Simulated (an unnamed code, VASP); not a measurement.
# KF in VASP and in the unnamed code

```xyz
2
Lattice="0.0000 2.7105 2.7105 2.7105 0.0000 2.7105 2.7105 2.7105 0.0000" Properties=species:S:1:pos:R:3 pbc="T T T"
K     0.0000    0.0000    0.0000
F     2.7105    2.7105    2.7105
```

Alike in both runs: functional PBE; k mesh 8 × 8 × 8; occupations gaussian, width 0.02 eV; no spin polarisation.

The unnamed code relaxed the structure, and its values are those at the end. VASP's run is a single point on that final structure, the one shown.

|  | VASP | unnamed code |
| --- | --- | --- |
| version | VASP 6.6.1 | unnamed code |
| potentials or method | VASP PAW PBE potentials, release 64 (K_sv, F) | scalar-relativistic, plane waves, PAW |
| plane-wave cutoff (eV) | 520 | 520 |
| valence electrons in the cell | 16 | 16 |

```csv
,VASP,unnamed code,unnamed code less VASP
gap on the k mesh at the Fermi level (eV),5.95,5.96,+0.015
least direct gap on the mesh (eV),5.95,5.96,+0.015
pressure (GPa),0.0,0.0,-0.01
```

A k mesh can miss the band edges. PBE gaps usually lie below the measured ones, often by a third to a half.

Run times:

|  | VASP | unnamed code |
| --- | --- | --- |
| wall time | not given | 2.5 s |
| run on | 1 core | 1 thread |
| processor | AMD EPYC 7R13 (Zen 3) | Intel Xeon 6975P-C (Granite Rapids) |
| launch command | `mpirun -np 1 vasp_std > vasp.out` | `dft run input.yaml --threads 1 --pin off --max-ram 2048MiB --backend cpu --events-out ev --progress --plain --runs-dir out` |

Each time is that of a single run on a shared host, so it is rough. The unnamed code's time covers its whole relaxation, of 4 steps. The unnamed code was a development build.
